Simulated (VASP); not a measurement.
ZrO2:

```
Zr O
1.0
     3.59610    0.00000    0.00000
     0.00000    3.59610    0.00000
     0.00000    0.00000    5.17700
Zr O
2 4
Direct
  0.50000 0.50000 0.50000
  0.00000 0.00000 0.00000
  0.50000 0.00000 0.79700
  0.50000 0.00000 0.29700
  0.00000 0.50000 0.70300
  0.00000 0.50000 0.20300
```

```yaml
Program: VASP 6.6.1
Task: relaxation of cell and atoms
Functional: PBE
Potentials_or_basis: VASP PAW PBE potentials, release 64 (Zr_sv_GW, O_GW)
Cutoff: 680 eV
k_mesh: 7 × 7 × 5
Occupations: fermi-dirac, width 0.05 eV
Spin: no spin polarisation
```

At the start: pressure 4.9 GPa; volume 11.16 Å³/atom.

Q: Where does the relaxation end?

A: Over 12 steps the energy falls by 6.2 meV/atom and the volume is 11.52 Å³/atom (+3.3 %); space group P4_2/nmc (No. 137, to 0.05 Å).

The path:
```
step  energy change (eV)  largest force (eV/Å)  pressure (GPa)  volume (Å³)
   1              0.0000                0.0372            4.95        66.95
   2              0.0164                0.2581           -6.21        70.34
   3             -0.0219                0.1347           -0.11        68.39
   4             -0.0254                0.1271           -0.08        68.46
   5             -0.0312                0.0996            0.11        68.69
   6             -0.0340                0.0720            0.07        68.79
   7             -0.0365                0.0179            0.01        68.96
   8             -0.0365                0.0103            0.00        68.98
   9             -0.0368                0.0031            0.05        69.02
  10             -0.0369                0.0033            0.08        69.05
  11             -0.0369                0.0063            0.09        69.07
  12             -0.0369                0.0025           -0.11        69.13
```

Final structure:
```
Zr O
1.0
     3.62003    0.00000    0.00000
     0.00000    3.62003    0.00000
     0.00000    0.00000    5.27521
Zr O
2 4
Direct
  0.50000 0.50000 0.50000
  0.00000 0.00000 0.00000
  0.50000 0.00000 0.80646
  0.50000 0.00000 0.30646
  0.00000 0.50000 0.69354
  0.00000 0.50000 0.19354
```

Cost: the PBE cell relaxation behind this (6 atoms in its input) took 11 min of wall time on one MPI rank of Intel Xeon 6975P-C (Granite Rapids). The command was `mpirun -np 1 vasp_std > vasp.out`. The host was shared, so the time is rough.
